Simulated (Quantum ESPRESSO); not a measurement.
# Be2C (Fm-3m) in Quantum ESPRESSO: further runs, part 2 of 2

Quantum ESPRESSO 7.5.

### Step 4. Dielectric tensor, PBEsol

pw.in reads:

```
&CONTROL
  calculation = 'scf'
  prefix = 'pwscf'
  outdir = './tmp'
  pseudo_dir = './pseudo'
  tprnfor = .true.
  tstress = .true.
  disk_io = 'low'
/
&SYSTEM
  ibrav = 0
  A = 3.06177236
  nat = 3
  ntyp = 2
  ecutwfc = 88
  nbnd = 12
  occupations = 'smearing'
  smearing = 'fd'
  degauss = 0.00367493
/
&ELECTRONS
  conv_thr = 6d-10
  electron_maxstep = 120
  mixing_beta = 0.5
/
ATOMIC_SPECIES
C     12.0110 C.upf
Be     9.0122 Be.upf
CELL_PARAMETERS alat
   0.0000000000    0.7071067818    0.7071067818
   0.7071067818    0.0000000000    0.7071067818
   0.7071067818    0.7071067818    0.0000000000
ATOMIC_POSITIONS alat
C      0.0000000000    0.0000000000    0.0000000000
Be     1.0606601727    1.0606601727    1.0606601727
Be     0.3535533909    0.3535533909    0.3535533909
K_POINTS automatic
14 14 14 1 1 1
```

scf2.in reads:

```
&CONTROL
  calculation = 'scf'
  prefix = 'pwscf'
  outdir = './tmp'
  pseudo_dir = './pseudo'
  tprnfor = .true.
  tstress = .true.
  disk_io = 'low'
/
&SYSTEM
  ibrav = 0
  A = 3.06177236
  nat = 3
  ntyp = 2
  ecutwfc = 88
  nbnd = 12
  occupations = 'fixed'
/
&ELECTRONS
  conv_thr = 1d-13
  electron_maxstep = 120
  mixing_beta = 0.5
  startingpot = 'file'
  startingwfc = 'file'
/
ATOMIC_SPECIES
C     12.0110 C.upf
Be     9.0122 Be.upf
CELL_PARAMETERS alat
   0.0000000000    0.7071067818    0.7071067818
   0.7071067818    0.0000000000    0.7071067818
   0.7071067818    0.7071067818    0.0000000000
ATOMIC_POSITIONS alat
C      0.0000000000    0.0000000000    0.0000000000
Be     1.0606601727    1.0606601727    1.0606601727
Be     0.3535533909    0.3535533909    0.3535533909
K_POINTS automatic
14 14 14 1 1 1
```

ph.in reads:

```
dielectric of Be2C
&INPUTPH
  prefix = 'pwscf'
  outdir = './tmp'
  tr2_ph = 1d-18
  fildyn = 'dyn'
  niter_ph = 90
  alpha_mix(1) = 0.7
  epsil = .true.
  trans = .false.
  zeu = .true.
/
0.0000000000 0.0000000000 0.0000000000
```

Potentials or basis: PseudoDojo 0.4.1 SR PBEsol standard.

Started as:

```console
$ OMP_NUM_THREADS=1 pw.x -in pw.in > pw.out
$ OMP_NUM_THREADS=1 pw.x -in scf2.in > scf2.out
$ OMP_NUM_THREADS=1 ph.x -in ph.in > ph.out
```

pw.out:

```text
This program is part of the open-source Quantum ESPRESSO suite
     for quantum simulation of materials; please cite
[... 9 lines left out ...]
     --------------------
     sticks:   dense  smooth     PW     G-vecs:    dense   smooth      PW
     Sum         817     817    253                15353    15353    2733

     Using Slab Decomposition

     bravais-lattice index     =            0
     lattice parameter (alat)  =       5.7859  a.u.
     unit-cell volume          =     136.9621 (a.u.)^3
     number of atoms/cell      =            3
     number of atomic types    =            2
     number of electrons       =        12.00
     number of Kohn-Sham states=           12
     kinetic-energy cutoff     =      88.0000  Ry
     charge density cutoff     =     352.0000  Ry
     scf convergence threshold =      6.0E-10
     mixing beta               =       0.5000
     number of iterations used =            8  plain     mixing
     Exchange-correlation= PBESOL
                           (   1   4  10   8   0   0   0)

     celldm(1)=   5.785911  celldm(2)=   0.000000  celldm(3)=   0.000000
     celldm(4)=   0.000000  celldm(5)=   0.000000  celldm(6)=   0.000000

[... 8 lines left out ...]
               b(3) = (  0.707107  0.707107 -0.707107 )

     PseudoPot. # 1 for C  read from file:
     C.upf
     Pseudo is Norm-conserving + core correction, Zval =  4.0
     Generated using ONCVPSP code by D. R. Hamann
     Using radial grid of 1248 points,  4 beta functions with:
                l(1) =   0
                l(2) =   0
                l(3) =   1
                l(4) =   1

     PseudoPot. # 2 for Be read from file:
     Be.upf
     Pseudo is Norm-conserving, Zval =  4.0
     Generated using ONCVPSP code by D. R. Hamann
     Using radial grid of 1358 points,  4 beta functions with:
                l(1) =   0
                l(2) =   0
                l(3) =   1
                l(4) =   1

     atomic species   valence    mass     pseudopotential
     C                 4.00    12.01100     C ( 1.00)
     Be                4.00     9.01220     Be( 1.00)

     48 Sym. Ops., with inversion, found

   Cartesian axes

     site n.     atom                  positions (alat units)
         1        C      tau(   1) = (   0.0000000   0.0000000   0.0000000  )
         2        Be     tau(   2) = (   1.0606602   1.0606602   1.0606602  )
         3        Be     tau(   3) = (   0.3535534   0.3535534   0.3535534  )

     number of k points=   280  Fermi-Dirac smearing, width (Ry)=  0.0037

     Number of k-points >= 100: set verbosity='high' to print them.

     Dense  grid:    15353 G-vectors     FFT dimensions: (  36,  36,  36)

     Initial potential from superposition of free atoms

     starting charge      11.9996, renormalised to      12.0000
     Starting wfcs are    8 randomized atomic wfcs +    4 random wfcs

     Self-consistent Calculation

     iteration #  1     ecut=    88.00 Ry     beta= 0.50
     Davidson diagonalization with overlap
     ethr =  1.00E-02,  avg # of iterations =  5.9

     total energy              =     -67.54176848 Ry
     estimated scf accuracy    <       0.24305995 Ry

     iteration #  2     ecut=    88.00 Ry     beta= 0.50
     Davidson diagonalization with overlap
     ethr =  2.03E-03,  avg # of iterations =  1.6
[... 36 lines left out ...]
     total energy              =     -67.60007313 Ry
     estimated scf accuracy    <       0.00000001 Ry

     iteration #  8     ecut=    88.00 Ry     beta= 0.50
     Davidson diagonalization with overlap
     ethr =  8.42E-11,  avg # of iterations =  1.3

     End of self-consistent calculation

     Number of k-points >= 100: set verbosity='high' to print the bands.

     the Fermi energy is    10.6370 ev

!    total energy              =     -67.60007313 Ry
     estimated scf accuracy    <          4.5E-11 Ry
     smearing contrib. (-TS)   =      -0.00000000 Ry
     internal energy E=F+TS    =     -67.60007313 Ry

     The total energy is F=E-TS. E is the sum of the following terms:
     one-electron contribution =     -25.80638264 Ry
     hartree contribution      =       9.58944194 Ry
     xc contribution           =     -13.95347090 Ry
     ewald contribution        =     -37.42966153 Ry

     convergence has been achieved in   8 iterations

     Forces acting on atoms (cartesian axes, Ry/au):

     atom    1 type  1   force =     0.00000000    0.00000000    0.00000000
     atom    2 type  2   force =    -0.00000000    0.00000000    0.00000000
     atom    3 type  2   force =     0.00000000   -0.00000000   -0.00000000

     Total force =     0.000000     Total SCF correction =     0.000000

     Computing stress (Cartesian axis) and pressure

          total   stress  (Ry/bohr**3)                   (kbar)     P=      -19.86
  -0.00013501  -0.00000000  -0.00000000          -19.86       -0.00       -0.00
  -0.00000000  -0.00013501  -0.00000000           -0.00      -19.86       -0.00
  -0.00000000  -0.00000000  -0.00013501           -0.00       -0.00      -19.86

=------------------------------------------------------------------------------=
   JOB DONE.
=------------------------------------------------------------------------------=
```

scf2.out:

```text
This program is part of the open-source Quantum ESPRESSO suite
     for quantum simulation of materials; please cite
[... 9 lines left out ...]
     --------------------
     sticks:   dense  smooth     PW     G-vecs:    dense   smooth      PW
     Sum         817     817    253                15353    15353    2733
[... 128 lines left out ...]
  -0.00013498   0.00000000   0.00000000          -19.86        0.00        0.00
   0.00000000  -0.00013498   0.00000000            0.00      -19.86        0.00
   0.00000000   0.00000000  -0.00013498            0.00        0.00      -19.86

=------------------------------------------------------------------------------=
   JOB DONE.
=------------------------------------------------------------------------------=
```

Run time: 12 min. Hardware: 1 thread of AMD EPYC 7R43 (Zen 3), shared host; peak memory 0.14 GiB.

Results:

| Property | Result |
| --- | --- |
| Free energy | -919.7459 eV |
| Pressure | -2.0 GPa |
| Electronic dielectric tensor (diagonal) | 7.00 |
| Born charges (mean of the diagonal) | C -3.08; Be +1.54 e |

Levels at points of the mesh, in eV from the valence-band top:
```csv
k point,band 4,band 5,band 6,band 7,band 8,band 9
"(0.04, 0.04, 0.04)",-0.17,0.00,0.00,4.23,4.23,4.31
```

Electronic dielectric tensor:
```
7.00 0.00 0.00
0.00 7.00 0.00
0.00 0.00 7.00
```

Born effective charge tensors (e):
atom 1, C
```
-3.08  0.00  0.00
 0.00 -3.08  0.00
 0.00  0.00 -3.08
```
atom 2, Be
```
1.54 0.00 0.00
0.00 1.54 0.00
0.00 0.00 1.54
```
atom 3, Be
```
1.54 0.00 0.00
0.00 1.54 0.00
0.00 0.00 1.54
```

### Step 5. Summary

| k mesh | pressure (GPa) |
| --- | --- |
| 10 × 10 × 10, shifted | -2.0 |
| 12 × 12 × 12, shifted | -2.0 |
| 14 × 14 × 14, shifted | -2.0 |

Alike in all rows: task dielectric tensor; level PBEsol; potentials or basis PseudoDojo 0.4.1 SR PBEsol standard; no spin polarisation; cell as given; cutoff (eV) 1197; smearing fermi-dirac 0.05 eV.

Absolute energies hang on the potentials; compare differences alone.
